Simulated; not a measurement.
Crystal: YbS.

```
Yb S
1.0
     0.00000    2.83850    2.83850
     2.83850    0.00000    2.83850
     2.83850    2.83850    0.00000
Yb S
1 1
Direct
  0.50000 0.50000 0.50000
  0.00000 0.00000 0.00000
```

Base run:

```yaml
Program: an electronic-structure code
Functional: PBEsol
Potentials_or_basis: built-in PAW
Cutoff: 420 eV
Density_cutoff: 1680 eV
k_mesh: 8 × 8 × 8
Occupations: fermi-dirac, width 0.05 eV
Spin: collinear spin, ferromagnetic start
Starting_moments: "[1.0, 0.0] μB"
Hubbard_terms: Yb f U = 8 eV
```

Its results: band gap on the k mesh 1.26 eV, indirect (least direct gap 1.82 eV); pressure -1.8 GPa; net moment 0.00 μB per cell.

Question: After a change of settings the same cell gave: band gap on the k mesh 0.84 eV, indirect (least direct gap 1.21 eV); pressure -2.4 GPa; net moment 0.00 μB per cell. Which change was it?
A. hubbard terms from Yb f U = 8 eV to Yb f U = 6 eV
B. hubbard terms from Yb f U = 8 eV to Yb f U = 5 eV
C. hubbard terms from Yb f U = 8 eV to none; hubbard projectors from ortho-atomic (the default) to none
D. functional from PBEsol to LDA; hubbard terms from Yb f U = 8 eV to none; hubbard projectors from ortho-atomic (the default) to none

Answer: A.

Caveats: the magnetic or orbital state may not be the lowest; spin-orbit coupling is left out, which moves the levels of the heavy elements; the PAW data sets come from PBE, with cores solved anew for the run's functional, which leaves a small shift of forces and pressure; the density of states is complete only up to the lowest level of the last band computed.

Not every run made on this cell is shown here.

Run times: 9 timed runs behind this (inputs of 2 atoms) needed 3.5 to 36 s of wall time each (median 25 s), on 2 threads of various Arm Neoverse and Intel Xeon processors. Of these: LDA band structure, 3.5 s. Launch command: `dft run input.yaml --threads 2 --pin off --max-ram 5632MiB --backend cpu --events-out ev --progress --plain --runs-dir out`. The hosts were shared, so the times are rough. The program was a development build.
